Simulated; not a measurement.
Ba₂H₃NO₆: field gradients at two levels of theory

Cell: a measured structure from the Crystallography Open Database (COD), its atoms then relaxed with PBE in this cell.

Space group P-62m (No. 189); a = 6.9069, c = 3.8028 Å, γ = 120.00°.

| site | Wyckoff | site symmetry | x | y | z |
| --- | --- | --- | --- | --- | --- |
| Ba | 2c | -6.. | 0.3333 | 0.6667 | 0.0000 |
| H | 3g | m2m | 0.3076 | 0.0000 | 0.5000 |
| N | 1a | -62m | 0.0000 | 0.0000 | 0.0000 |
| O7 | 3f | m2m | 0.1827 | 0.1827 | 0.0000 |
| O10 | 3g | m2m | 0.4484 | 0.0000 | 0.5000 |

One atom of each set is listed.

First run. Method: Kohn–Sham DFT, PBE, plane waves and PAW, scalar-relativistic, 420 eV cutoff, Γ-centred 4×4×6 k-points, Fermi–Dirac smearing 0.02 eV.

```
site  V_zz (10²¹ V/m²)     η
  Ba             -7.33  0.00
   H              4.40  0.00
   N             -1.22  0.00
  O7              21.2  0.82
 O10             13.29  0.02
```

Second run. The same atoms and settings, except that the functional is r2SCAN and the cutoff is 500 eV.

Task: What does the second run give?

Result: 

| site | V_zz | η | change of V_zz |
| --- | --- | --- | --- |
| Ba | -7.54 | 0.00 | -0.21 |
| H | 4.33 | 0.00 | -0.07 |
| N | -0.49 | 0.00 | +0.73 |
| O7 | 22.0 | 0.83 | +0.82 |
| O10 | 14.07 | 0.03 | +0.78 |

The largest change of V_zz is on O7, from 21.2 to 22.0. In per cent, |V_zz| changes by +3 on Ba, -1 on H, -60 on N, +4 to +6 on O (all sites that start above 0.5).

Without spin–orbit coupling (the program notes it for Ba) the gradients can shift by some per cent, and by up to a factor of two, as the program warns. The entry's hydrogen positions were far off; the other atoms hardly move on relaxation.
For the second run: The largest force is 0.6 eV/Å, so the atoms aren't at the calculated equilibrium and relaxing them would move these values.

Of two timed runs behind this (inputs of 12 atoms), the shorter needed 25 s of wall time and the longer 46 s, on one thread of Intel Xeon 6975P-C (Granite Rapids). Launch command: `dft run input.yaml --threads 1 --pin off --max-ram 2560MiB --backend cpu --events-out ev --progress --plain --runs-dir out`. The hosts were shared with other jobs. The program was a development build.
